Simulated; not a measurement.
# C3H6O (SMILES CC(C)=O): RPA@PBE0/cc-pVDZ

What is the vertical ionisation energy of C3H6O at RPA@PBE0/cc-pVDZ? 

The results are computed with an electronic-structure code.

48 further runs of the same task are left out: 48 set aside as unsound or not needed.

**What is known from experiment.**

The most precise data for acetone, $\mathrm{CH_3C(O)CH_3}$, are its rotational constants. For the ground vibrational state of the main isotopologue, $A = 10165.21778(28)$, $B = 8515.16307(25)$ and $C = 4910.19878(21)$ MHz, quoted from earlier work [2]. For $\mathrm{^{13}CH_3C(O)CH_3}$, millimetre and submillimetre absorption of an enriched gas sample gave $A = 10083.03346(8)$, $B = 8277.506507(96)$ and $C = 4811.468723(58)$ MHz, in a fit reaching 1100 GHz [2]. Both sets come from the ERHAM internal-rotation model in A-reduction, with standard errors in parentheses [2]. The substitution lowers $A$, $B$ and $C$ by 82.2, 237.7 and 98.7 MHz; a calculated geometry should reproduce these differences closely, with no change in its electronic energy surface.

Two torsionally excited states of the main isotopologue were fitted from room-temperature spectra; the constants are effective ones, and the authors advise caution with the excited-state model [1]. For $v_{12}=1$, $A = 10177.0066(33)$, $B = 8502.9735(21)$ and $C = 4910.3451(15)$ MHz [1]. For $v_{17}=1$, $A = 10191.123(98)$ and $B = 8480.859(81)$ MHz [1]. Relative to the ground state, $A$ rises by 11.8 and 25.9 MHz and $B$ falls by 12.2 and 34.3 MHz, so a single torsional quantum moves these constants by far more than the fitting errors.

The dipole moment is $2.93 \pm 0.03$ D along the $b$ inertial axis, an earlier result that two papers quote [1][2]. As this is the only nonzero component [2], it can be compared directly with a calculated total moment. The effective barrier to methyl internal rotation, derived in earlier work for the main isotopologue, is $249.232\ \mathrm{cm^{-1}}$ [2].

The vibrational data are coarser. Acetone vapour in humid air absorbs near 2970, 1735, 1435, 1365, 1217 and $1092\ \mathrm{cm^{-1}}$, an attribution that rests on a database [4]. A peak at $1738\ \mathrm{cm^{-1}}$, which emerged when 2-propanol was heated over alumina, was assigned to the C=O stretch of acetone [5]. It agrees with the 1735 band to $3\ \mathrm{cm^{-1}}$.

Acetone diluted 1:10 in porous $\mathrm{N_2}$ ice at 11 K, measured by FTIR transmission before irradiation, has its C=O stretch at $1710.9\ \mathrm{cm^{-1}}$ [3]. This is 24 to $27\ \mathrm{cm^{-1}}$ below the gas values, probably because of the surroundings, so the gas values are the better reference for a free molecule. Other bands of the ice include the $\mathrm{CC_2}$ symmetric and antisymmetric stretches at 791.8 and $1229.0\ \mathrm{cm^{-1}}$, $\mathrm{CH_3}$ rocking at 871.3, 897.9 and $1096.8\ \mathrm{cm^{-1}}$, and asymmetric $\mathrm{CH_3}$ stretches at 2970.2 and $3006.3\ \mathrm{cm^{-1}}$ [3]. Bands at 1366.2 and $1419.7\ \mathrm{cm^{-1}}$ are both assigned to symmetric $\mathrm{CH_3}$ deformation [3]; for the second this is unusual, since acetone bands above $1400\ \mathrm{cm^{-1}}$ normally belong to asymmetric deformations.

A static calculation yields equilibrium rotational constants, which differ from the ground-state ones by up to about 1 %, and harmonic wavenumbers, which lie above the observed fundamentals by roughly $30\ \mathrm{cm^{-1}}$ for C=O and by some 4 % for the C–H stretches.

Sources

[1] "Laboratory rotational spectroscopy of isotopic acetone, CH$_3^{13}$C(O)CH$_3$ and $^{13}$CH$_3$C(O)CH$_3$, and astronomical search in Sagittarius B2(N2)" (2019, arXiv:1907.08073)
[2] "LLWP -- A new Loomis-Wood Software at the Example of Acetone-13C1" (2022, arXiv:2207.13953)
[3] "Chemical reactions in the nitrogen-acetone ice induced by cosmic ray analogs: relevance for the Solar System" (2017, arXiv:1712.01829)
[4] "In situ IR spectroscopy data and effect of the operational parameters on the photocatalytic activity of N-doped TiO2" (2019, doi:10.1016/j.dib.2019.103917)
[5] "Na-Influenced Bulk and Surface Properties of the So-Called Iota(ι)-Alumina: Spectroscopy and Microscopy Studies" (2021, doi:10.3389/fchem.2021.633877)

The runs below aren't set against these values.

## 1. The molecule

The species is C3H6O (10 atoms), meant as a singlet with charge 0. SMILES: `CC(C)=O`. Geometry: relaxed at PBE0-D4/def2-TZVP.

Bond lengths: C1–C2 1.506 Å, C2–C3 1.506 Å, C2–O4 1.206 Å, C1–H5 1.093 Å, C1–H6 1.094 Å, C1–H7 1.088 Å, C3–H8 1.094 Å, C3–H9 1.088 Å, C3–H10 1.093 Å. Some angles: C1–C2–C3 116.4°, C1–C2–O4 121.8°, C3–C2–O4 121.8°, C2–C1–H5 110.6°, C2–C1–H6 109.7°, C2–C1–H7 110.1°, C2–C3–H8 109.7°, C2–C3–H9 110.1°, C2–C3–H10 110.6°, H5–C1–H6 106.8°.

## 2. A single-point energy at RPA@PBE0/cc-pVDZ

input.yaml

```yaml
crystal:
  periodic: [false, false, false]
  atoms:
    - {symbol: C, position_ang: [-0.763500, 0.843700, -0.605500]}
    - {symbol: C, position_ang: [0.498000, 0.046700, -0.400600]}
    - {symbol: C, position_ang: [0.525100, -0.866200, 0.797100]}
    - {symbol: O, position_ang: [1.435000, 0.134800, -1.154100]}
    - {symbol: H, position_ang: [-1.637300, 0.186500, -0.611300]}
    - {symbol: H, position_ang: [-0.898500, 1.540800, 0.227000]}
    - {symbol: H, position_ang: [-0.707800, 1.399400, -1.539600]}
    - {symbol: H, position_ang: [-0.233900, -1.646100, 0.683600]}
    - {symbol: H, position_ang: [1.506700, -1.325600, 0.895800]}
    - {symbol: H, position_ang: [0.276100, -0.314000, 1.707400]}
basis:
  gaussian: {orbitals: cc-pVDZ}
accuracy: high
hamiltonian: {xc: {name: PBE0}}
correlation: {method: rpa, frozen_orbitals: {C: 1, H: 0, O: 1}}
magnetization: {spin_polarized: false, initial_magnetization: 0}
```

Launch:

```bash
$ dft run input.yaml --threads 1 --pin off --max-ram 3480MiB --events-out events.jsonl --progress --plain --runs-dir runs
```

The log of the run:

```text
Warning: RAYON_NUM_THREADS=1 ignored (pool sized by the plan → 1); use --threads N
Functional definition: PBE0
  name "PBE0"
  parameter a = 0.25
  parameter kappa = 0.804
  parameter beta = 0.06672455060314922
  exchange = (1 - a)*pbe_x(kappa = kappa, mu = beta*pi^2/3) + a*exact_x
  correlation = pbe_c(beta = beta)
2093 factors; integrals over basis functions are off by at most 3.5e-9 eV
mean field evaluation 1: about -5244.1097 eV, gradient 5.3e1 eV
mean field evaluation 2: about -5244.1040 eV, gradient 5.3e1 eV
mean field evaluation 4: about -5249.5871 eV, gradient 1.7e1 eV
mean field evaluation 8: about -5250.1204 eV, gradient 5.8e-2 eV
mean field evaluation 16: about -5250.1204 eV, gradient 1.9e-6 eV
mean field -5250.12038757 eV, -192.9383655837 hartree, gradient 1.6e-8 eV, S^2 0.000000; 0 other end points of the search recorded, 0 dependent functions left out
4 core orbitals not correlated: weight in the atoms' cores, before any rotation towards them, 1.000 or more for the frozen orbitals, at most 0.000 for the correlated occupied ones
reference -5223.49893260 eV, -191.9600451583 hartree; 12, 12 occupied and 70, 70 virtual orbitals, 2093 factors
Total energy: -5247.23676350 eV, -192.8323943539 hartree
```

Run time: 11 s. Hardware: 1 thread of Arm Neoverse V2, shared host; peak memory 0.34 GiB.

## 3. The doublet cation

run.yaml

```yaml
crystal:
  periodic: [false, false, false]
  atoms:
    - {symbol: C, position_ang: [-0.763500, 0.843700, -0.605500]}
    - {symbol: C, position_ang: [0.498000, 0.046700, -0.400600]}
    - {symbol: C, position_ang: [0.525100, -0.866200, 0.797100]}
    - {symbol: O, position_ang: [1.435000, 0.134800, -1.154100]}
    - {symbol: H, position_ang: [-1.637300, 0.186500, -0.611300]}
    - {symbol: H, position_ang: [-0.898500, 1.540800, 0.227000]}
    - {symbol: H, position_ang: [-0.707800, 1.399400, -1.539600]}
    - {symbol: H, position_ang: [-0.233900, -1.646100, 0.683600]}
    - {symbol: H, position_ang: [1.506700, -1.325600, 0.895800]}
    - {symbol: H, position_ang: [0.276100, -0.314000, 1.707400]}
basis:
  gaussian: {orbitals: cc-pVDZ}
hamiltonian: {xc: pbe0}
total_charge: 1
correlation: {method: rpa, frozen_orbitals: {C: 1, H: 0, O: 1}}
magnetization: {spin_polarized: true, initial_magnetization: 1}
accuracy: high
```

Launch:

```bash
$ dft run run.yaml --threads 1 --pin off --max-ram 3480MiB --events-out events.jsonl --progress --plain --runs-dir runs
```

The log of the run:

```text
Warning: RAYON_NUM_THREADS=1 ignored (pool sized by the plan → 1); use --threads N
Functional definition: PBE0
  name "PBE0"
  parameter a = 0.25
  parameter kappa = 0.804
  parameter beta = 0.06672455060314922
  exchange = (1 - a)*pbe_x(kappa = kappa, mu = beta*pi^2/3) + a*exact_x
  correlation = pbe_c(beta = beta)
2093 factors; integrals over basis functions are off by at most 3.5e-9 eV
mean field evaluation 1: about -5233.4325 eV, gradient 3.9e1 eV
mean field evaluation 2: about -5233.7275 eV, gradient 3.9e1 eV
mean field evaluation 4: about -5240.6365 eV, gradient 3.8e0 eV
mean field evaluation 8: about -5240.7083 eV, gradient 3.9e-1 eV
mean field evaluation 16: about -5240.7104 eV, gradient 6.1e-4 eV
mean field -5240.71036730 eV, -192.5925537174 hartree, gradient 8.9e-8 eV, S^2 0.756831; 0 other end points of the search recorded, 0 dependent functions left out
4 core orbitals not correlated: weight in the atoms' cores, before any rotation towards them, 1.000 or more for the frozen orbitals, at most 0.000 for the correlated occupied ones
reference -5214.86159691 eV, -191.6426289262 hartree; 12, 11 occupied and 70, 71 virtual orbitals, 2093 factors
Total energy: -5237.79079308 eV, -192.4852613435 hartree
```

Wall time 17 s (1 thread of Arm Neoverse V2, shared host); peak memory 0.38 GiB.

## 4. Outcome

At RPA@PBE0/cc-pVDZ, 4 core orbitals frozen:

| quantity | value |
| --- | --- |
| singlet C3H6O: total energy | -192.83239 Eh |
| singlet C3H6O: RPA correlation energy (valence) | -872.3 mEh |
| doublet cation: total energy | -192.48526 Eh |
| doublet cation: RPA correlation energy (valence) | -842.6 mEh |
| doublet cation: ⟨S²⟩ of the reference determinant | 0.757 |
| vertical ionisation energy (to the doublet cation) | 9.446 eV |

Removing an electron at fixed nuclei costs 9.45 eV (218 kcal/mol).
